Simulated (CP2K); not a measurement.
Crystal: AlAs.

```
CELL_PARAMETERS angstrom
4.00279 0.00000 0.00000
2.00140 3.46652 0.00000
2.00140 1.15551 3.26826
ATOMIC_POSITIONS crystal
As 0.75000 0.75000 0.75000
Al 0.00000 0.00000 0.00000
```

Base run:

```yaml
Program: CP2K 2026.2
Functional: HLE16
Potentials_or_basis: POTENTIAL_UZH As GTH-PBE-q5, Al GTH-PBE-q3; TZVP-MOLOPT-PBE-GTH basis
Density_cutoff: 9184 eV
k_mesh: 8 × 8 × 8
Occupations: fermi-dirac, width 0.05 eV
Spin: no spin polarisation
```

Its results: band gap on the k mesh 2.40 eV, indirect (least direct gap 2.49 eV); pressure -7.4 GPa.

Question: After a change of settings the same cell gave: band gap on the k mesh 2.01 eV, indirect (least direct gap 2.99 eV); pressure 1.1 GPa. Which change was it?
A. functional from HLE16 to MS2
B. functional from HLE16 to LDA
C. functional from HLE16 to OLYP
D. functional from HLE16 to PW91

Answer: A.

Caveats: the potentials were made for another functional, which shifts forces and pressure; the basis of atomic orbitals isn't converged, which shifts pressures, moduli and gaps; the potentials were made for a functional far from this one (some runs).

Timing: 7 timed runs behind this (inputs of 2 atoms) took 31 to 78 s of wall time each (median 34 s), on one thread of Arm Neoverse V1. Launch command: `OMP_NUM_THREADS=1 cp2k.psmp -i alas_charges.inp -o alas_charges.out`. The hosts were shared with other jobs.
